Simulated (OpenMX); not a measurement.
AlAs under changes of volume

One of the cells (23.128 Å³/atom); the others are scaled copies at fixed shape and fractional positions:

```xyz
2
Lattice="0.0000 2.8491 2.8491 2.8491 0.0000 2.8491 2.8491 2.8491 0.0000" Properties=species:S:1:pos:R:3 pbc="T T T"
As    4.2737    4.2737    4.2737
Al    0.0000    0.0000    0.0000
```

- Program: OpenMX 3.8.5
- Functional: PBE
- Potentials or basis: OpenMX 2013 PBE set, As7.0-s3p2d2, Al7.0-s2p2d1, fixed grid of 32 × 32 × 32 points
- k mesh: 9 × 9 × 9
- Occupations: fermi-dirac, width 0.05 eV
- Spin: no spin polarisation

| volume (Å³/atom) | energy over the lowest point (meV/atom) | gap on the mesh (eV) |
| --- | --- | --- |
| 21.314 | ? | ? |
| 21.768 | 41.02 | 1.50 |
| 22.221 | 23.55 | 1.54 |
| 23.128 | 3.57 | 1.61 |
| 23.582 | 0.00 | 1.65 |
| 24.035 | 0.03 | 1.68 |

Q: What does the run at 21.314 Å³/atom give?

A: Energy over the lowest point 63.82 meV/atom; gap on the mesh 1.46 eV.

Worked out: A Birch-Murnaghan fit of order 3 (a polynomial in V^(-2/3)) to the other rows has its minimum at 23.80 Å³/atom with B0 = V·E''(V) = 63 GPa and B' = 5.3. It gives 64.42 meV/atom at 21.314 Å³/atom, against the run's 63.82. A straight line through the other rows of the gap, of slope 1.82 eV per unit of ln V, extrapolates to 1.46 eV, against the run's 1.46.

Energies are extrapolated to zero smearing.

Caveats: the real-space grid is coarse for these elements, which adds noise of up to some 20 meV/atom to energies and shifts forces, pressures and volumes; an odd mesh through Γ misses points on the zone boundary, where band edges often lie; the basis of atomic orbitals isn't converged, which shifts pressures, moduli and gaps. Spin-orbit coupling on As is left out.

Time and hardware: 6 timed runs behind this (PBE single point; inputs of 2 atoms) took 32 to 37 s of wall time each (median 36 s), on one thread of Arm Neoverse V2. Launch command: `openmx AlAs.dat -nt 1 > AlAs.std`. The hosts were shared, so the times are rough.
